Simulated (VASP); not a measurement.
# Ti2O (P-3m1) in VASP: a series of runs

Runs on Ti2O. Level: PBE. Tasks: relaxation of cell and atoms.

Program: VASP 6.6.1. These are calculated values, not measurements. Logs are shortened: lines on timing, memory, paths and dates and some standing lists are left out, and cuts for length are marked.

## (1) The crystal as given

The structure is trigonal, space group P-3m1 (No. 164). Conventional cell: a = 2.919 Å, b = 2.919 Å, c = 4.713 Å, α = 90.00°, β = 90.00°, γ = 120.00°. Ti (site symmetry 3m) has 3 O at 2.14 Å as nearest neighbours. Around O (site symmetry -3m) lie 6 Ti at 2.14 Å.

## (2) Relaxation of cell and atoms, PBE

File INCAR:

```
SYSTEM = Ti2O
  PREC = Accurate
  ENCUT = 520
  EDIFF = 1E-6
  ISMEAR = 0
  SIGMA = 0.1
  LREAL = .FALSE.
  LASPH = .TRUE.
  NELM = 120
  ALGO = Normal
  ISIF = 3
  LWAVE = .FALSE.
  LCHARG = .FALSE.
  GGA = PE
  IBRION = 2
  NSW = 90
  EDIFFG = -0.01
```

File KPOINTS:

```
Automatic mesh
0
G
  10 10 6
  0 0 0
```

File POSCAR:

```
Ti2O
1.0
    2.9194000000      0.0000000000      0.0000000000
   -1.4597000000      2.5282745600      0.0000000000
    0.0000000000      0.0000000000      4.7130000000
Ti O
2 1
Direct
    0.6666666700      0.3333333300      0.2787400000
    0.3333333300      0.6666666700      0.7212600000
    0.0000000000      0.0000000000      0.0000000000
```

Potentials or basis: VASP PAW PBE potentials, release 64 (Ti_sv, O).

Run with:

```console
$ cat potpaw_PBE.64/Ti_sv/POTCAR potpaw_PBE.64/O/POTCAR > POTCAR
$ mpirun -np 1 vasp_std > vasp.out
```

OUTCAR:

```text
SYSTEM = Ti2O
   PREC = Accurate
   ENCUT = 520
   EDIFF = 1E-6
   ISMEAR = 0
   LREAL = .FALSE.
   LASPH = .TRUE.
   NELM = 120
   ISIF = 3
   GGA = PE
   IBRION = 2
   NSW = 90
   EDIFFG = -0.01

 ion  position               nearest neighbor table
   1  0.667  0.333  0.279-   3 2.14   3 2.14   3 2.14   2 2.68   2 2.68   2 2.68
   2  0.333  0.667  0.721-   3 2.14   3 2.14   3 2.14   1 2.68   1 2.68   1 2.68
   3  0.000  0.000  0.000-   1 2.14   2 2.14   2 2.14   1 2.14   1 2.14   2 2.14

  LATTYP: Found a hexagonal cell.
 ALAT       =     2.9194000000
 C/A-ratio  =     1.6143728163

  Lattice vectors:

 A1 = (   2.9194000000,   0.0000000000,   0.0000000000)
 A2 = (  -1.4597000000,   2.5282745600,   0.0000000000)
 A3 = (   0.0000000000,   0.0000000000,   4.7130000000)

Analysis of symmetry for initial positions (statically):
=====================================================================
 Subroutine PRICEL returns:
 Original cell was already a primitive cell.

 Routine SETGRP: Setting up the symmetry group for a
 hexagonal supercell.

 Subroutine GETGRP returns: Found 12 space group operations
 (whereof 12 operations were pure point group operations)
 out of a pool of 24 trial point group operations.

The static configuration has the point symmetry D_3d.

Analysis of symmetry for dynamics (positions and initial velocities):
=====================================================================
 Subroutine PRICEL returns:
 Original cell was already a primitive cell.

 Routine SETGRP: Setting up the symmetry group for a
 hexagonal supercell.

 Subroutine GETGRP returns: Found 12 space group operations
 (whereof 12 operations were pure point group operations)
 out of a pool of 24 trial point group operations.

The dynamic configuration has the point symmetry D_3d.

 Subroutine INISYM returns: Found 12 space group operations
 (whereof 12 operations are pure point group operations),
 and found     1 'primitive' translations

----------------------------------------------------------------------------------------

                                     Primitive cell

  volume of cell :      34.7869

  direct lattice vectors                    reciprocal lattice vectors
     2.919400000  0.000000000  0.000000000     0.342536138  0.197763332  0.000000000
    -1.459700000  2.528274560  0.000000000     0.000000000  0.395526663  0.000000000
     0.000000000  0.000000000  4.713000000     0.000000000  0.000000000  0.212179079

  length of vectors
     2.919400000  2.919399997  4.713000000     0.395526663  0.395526663  0.212179079

  position of ions in fractional coordinates (direct lattice)
     0.666666670  0.333333330  0.278740000
     0.333333330  0.666666670  0.721260000
     0.000000000  0.000000000  0.000000000

  ion indices of the primitive-cell ions
   primitive index   ion index
                 1           1
                 2           2
                 3           3

----------------------------------------------------------------------------------------

 KPOINTS: Automatic mesh

Automatic generation of k-mesh.
 Grid dimensions read from file:
 generate k-points for:   10   10    6

 Generating k-lattice:

  Cartesian coordinates                     Fractional coordinates (reciprocal lattice)
     0.034253614  0.019776333  0.000000000     0.100000000  0.000000000  0.000000000
     0.000000000  0.039552666  0.000000000     0.000000000  0.100000000  0.000000000
     0.000000000  0.000000000  0.035363180     0.000000000  0.000000000  0.166666667

  Length of vectors
     0.039552666  0.039552666  0.035363180

  Shift w.r.t. Gamma in fractional coordinates (k-lattice)
     0.000000000  0.000000000  0.000000000

 Subroutine IBZKPT returns following result:
 ===========================================

 Found     72 irreducible k-points:

 Following reciprocal coordinates:
            Coordinates               Weight
  0.000000  0.000000  0.000000      1.000000
  0.100000  0.000000  0.000000      6.000000
  0.200000  0.000000  0.000000      6.000000
  0.300000  0.000000  0.000000      6.000000
  0.400000  0.000000  0.000000      6.000000
  0.500000  0.000000  0.000000      3.000000
[... 16 lines left out ...]
  0.000000  0.400000  0.166667      6.000000
  0.500000  0.000000  0.166667      6.000000
 [... further k-points ...]
   k-points           NKPTS =     72   k-points in BZ     NKDIM =     72   number of bands    NBANDS=     19
   number of dos      NEDOS =    301   number of ions     NIONS =      3
   total plane-waves  NPLWV =  20736
   dimension x,y,z NGX =    24 NGY =   24 NGZ =   36
   dimension x,y,z NGXF=    48 NGYF=   48 NGZF=   72
   ions per type =               2   1
   NGX,Y,Z   is equivalent  to a cutoff of  13.67, 13.67, 12.70 a.u.
   NGXF,Y,Z  is equivalent  to a cutoff of  27.33, 27.33, 25.40 a.u.
 SYSTEM =  Ti2O
   PREC   = accura    normal or accurate (medium, high low for compatibility)
   ISTART =      0    job   : 0-new  1-cont  2-samecut
   ICHARG =      2    charge: 1-file 2-atom 10-const
   ISPIN  =      1    spin polarized calculation?
   LNONCOLLINEAR =      F non collinear calculations
   LSORBIT =      F    spin-orbit coupling
   LASPH  =      T    aspherical Exc in radial PAW
   ENCUT  =  520.0 eV  38.22 Ry    6.18 a.u.   5.43  5.43  8.76*2*pi/ulx,y,z
   NELM   =    120;   NELMIN=  2; NELMDL= -5     # of ELM steps
   EDIFF  = 0.1E-05   stopping-criterion for ELM
   LREAL  =      F    real-space projection
   EDIFFG = -.1E-01   stopping-criterion for IOM
   NSW    =     90    number of steps for IOM
   IBRION =      2    ionic relax: 0-MD 1-quasi-New 2-CG
   NFREE  =      1    steps in history (QN), initial steepest desc. (CG)
   ISIF   =      3    stress and relaxation
   ISYM   =      2    0-nonsym 1-usesym 2-fastsym
   POTIM  = 0.5000    time-step for ionic-motion
   TEBEG  =    0.0;   TEEND  =   0.0 temperature during run
   PSTRESS=    0.0 pullay stress
   NELECT =      30.0000    total number of electrons
   NUPDOWN=      -1.0000    fix difference up-down
   EMIN   =  10.00;   EMAX   =-10.00  energy-range for DOS
   EFERMI =   0.00;   METHOD = LEGACY
   ISMEAR =     0;   SIGMA  =   0.10  broadening in eV -4-tet -1-fermi 0-gaus
   EFERMI_NEDOS =   21; number of points for ismear=-14 and -15
   IALGO  =     38    algorithm
   IMIX   =      4    mixing-type and parameters
     AMIX     =   0.40;   BMIX     =  1.00
     AMIX_MAG =   1.60;   BMIX_MAG =  1.00
  volume/ion in A,a.u.               =      11.60        78.25
  Fermi-wavevector in a.u.,A,eV,Ry     =   1.558273  2.944709 33.037859  2.428214
  Thomas-Fermi vector in A             =   2.661801
   LORBIT       =      0    0 simple, 1 ext, 2 COOP (PROOUT), +10 PAW based schemes
   GGA     = PE    functional components
   LHFCALC =     F    Hartree Fock is set to
   AEXX    =    0.0000 exact exchange contribution
   IVDW    =     0    specifies the selected vdW correction
   LEPSILON=     F    determine dielectric tensor
   LRPA    =     F    only Hartree local field effects (RPA)
 conjugate gradient relaxation of ions
 non-spin polarized calculation
 Gauss-broadening in eV      SIGMA  =   0.10
  energy-cutoff  :      520.00
  volume of cell :       34.79
 maximum number of plane-waves:       966
 NGX is ok and might be reduce to    24
   NGX = 11   NGY = 11   NGZ = 17

--------------------------------------- Ionic step        1  -------------------------------------------

 number of electron      29.9999990 magnetization

 Free energy of the ion-electron system (eV)
  ---------------------------------------------------
  ext. energy  EPLUGINS =         0.00000000
  ---------------------------------------------------
  free energy    TOTEN  =       -25.92713881 eV

  energy without entropy =      -25.92270447  energy(sigma->0) =      -25.92492164

 E-fermi :  10.4297     XC(G=0): -12.5198

 val. band max:       10.4036841363   @ k =   0.2000   0.0000   0.1667
 cond. band min:      10.4709509626   @ k =   0.3000   0.1000   0.3333
 fundamental gap:      0.0672668263
 Fermi energy:        10.4296603140

 k-point     1 :       0.0000    0.0000    0.0000
  band No.  band energies     occupation
      1     -46.7248      2.00000
      2     -46.5442      2.00000
      3     -23.4520      2.00000
      4     -22.6771      2.00000
      5     -22.6771      2.00000
      6     -22.5659      2.00000
[... 505 lines left out ...]
      6     -22.8409      2.00000
[... 11 lines left out ...]
     18      13.3272      0.00000
     19      13.4299      0.00000

 [... further k-points ...]

------------------------ aborting loop because EDIFF is reached ----------------------------------------

  FORCE on cell =-STRESS in cart. coord.  units (eV):
  Direction    XX          YY          ZZ          XY          YZ          ZX
  --------------------------------------------------------------------------------------
  -------------------------------------------------------------------------------------
  Total        2.1890465      2.1890465      3.4956942      0.0000000     -0.0000000      0.0000000
  in kB      100.8208352    100.8208349    161.0010619      0.0000000     -0.0000000      0.0000000
  external PRESSURE =     120.8809107 kB  Pullay stress =       0.0000000 kB
[... 92 lines left out ...]
  FREE ENERGIE OF THE ION-ELECTRON SYSTEM (eV)
  ---------------------------------------------------
  free  energy   TOTEN  =       -26.0455483085 eV

  energy  without entropy=      -26.0404694917  energy(sigma->0) =      -26.04300890

[... ionic steps 4 to 7 ...]

--------------------------------------- Ionic step        8  -------------------------------------------

 number of electron      30.0000005 magnetization

------------------------ aborting loop because EDIFF is reached ----------------------------------------
[... 69 lines left out ...]
--------------------------------------- Ionic step       10  -------------------------------------------

 number of electron      30.0000005 magnetization

 Free energy of the ion-electron system (eV)
  ---------------------------------------------------
  ext. energy  EPLUGINS =         0.00000000
  ---------------------------------------------------
  free energy    TOTEN  =       -26.05805606 eV

  energy without entropy =      -26.05286601  energy(sigma->0) =      -26.05546104

 E-fermi :   9.7251     XC(G=0): -12.2062

 val. band max:        9.7024732940   @ k =   0.4000   0.0000   0.3333
 cond. band min:       9.7582428592   @ k =   0.1000   0.0000   0.3333
 fundamental gap:      0.0557695652
 Fermi energy:         9.7250903600

 k-point     1 :       0.0000    0.0000    0.0000
  band No.  band energies     occupation
      1     -47.5299      2.00000
      2     -47.4131      2.00000
      3     -24.1473      2.00000
      4     -23.5409      2.00000
      5     -23.5409      2.00000
      6     -23.4601      2.00000
[... 505 lines left out ...]
      6     -23.6717      2.00000
[... 11 lines left out ...]
     18      12.3327      0.00000
     19      12.3964      0.00000

 [... further k-points ...]

------------------------ aborting loop because EDIFF is reached ----------------------------------------

  FORCE on cell =-STRESS in cart. coord.  units (eV):
  Direction    XX          YY          ZZ          XY          YZ          ZX
  --------------------------------------------------------------------------------------
  -------------------------------------------------------------------------------------
  Total        0.0023748      0.0023748     -0.0007825      0.0000000      0.0000000     -0.0000000
  in kB        0.1029880      0.1029880     -0.0339344      0.0000000      0.0000000     -0.0000000
  external PRESSURE =       0.0573472 kB  Pullay stress =       0.0000000 kB
[... 18 lines left out ...]
  FREE ENERGIE OF THE ION-ELECTRON SYSTEM (eV)
  ---------------------------------------------------
  free  energy   TOTEN  =       -26.0580560602 eV

  energy  without entropy=      -26.0528660137  energy(sigma->0) =      -26.05546104

 reached required accuracy - stopping structural energy minimisation
```

Run time: 5.6 min. Hardware: 1 thread of Intel Xeon Platinum 8259CL at 2.50GHz (Skylake/Cascade Lake), shared host; peak memory 0.18 GiB.

Results:

```yaml
Free_energy: -26.0581 eV
Relaxed_volume: 12.31 Å³/atom
Relaxed_cell: a = 2.977 Å, b = 2.977 Å, c = 4.813 Å, α = 90.00°, β = 90.00°, γ = 120.00°
Space_group_after_relaxing_to_0.05_Å: P-3m1 (No. 164)
Energy_gained_by_relaxing: 43.6 meV/atom
Ionic_steps: 10
Pressure_after_relaxing: 0.0 GPa
Band_gap_on_the_k_mesh: none (metal or under the smearing width)
```

Forces in eV/Å, atoms in the order of the input:
```
Ti   0.000  0.000  0.002
Ti   0.000  0.000 -0.002
O    0.000  0.000  0.000
```

The path:
```csv
step,energy change (eV),largest force (eV/Å),pressure (GPa),volume (Å³)
1,0.0000,1.0569,12.09,34.79
2,-0.0409,0.0765,-10.44,39.37
3,-0.1184,0.4106,-1.65,37.21
4,-0.1184,0.4206,-1.42,37.16
5,-0.1292,0.0537,0.44,36.83
6,-0.1292,0.0295,0.57,36.81
7,-0.1307,0.0034,-0.15,36.97
8,-0.1308,0.0016,-0.31,37.01
9,-0.1309,0.0020,0.18,36.91
10,-0.1309,0.0022,0.01,36.94
```

Final structure:
```
Ti O
1.0
     2.97700    0.00000    0.00000
    -1.48850    2.57816    0.00000
     0.00000    0.00000    4.81347
Ti O
2 1
Direct
  0.66667 0.33333 0.26700
  0.33333 0.66667 0.73300
  0.00000 0.00000 0.00000
```

Caveat: semilocal functionals often make such compounds metallic where correlation or magnetic order opens a gap, which also shifts bond lengths.

(Continued in part 2 of 3.)
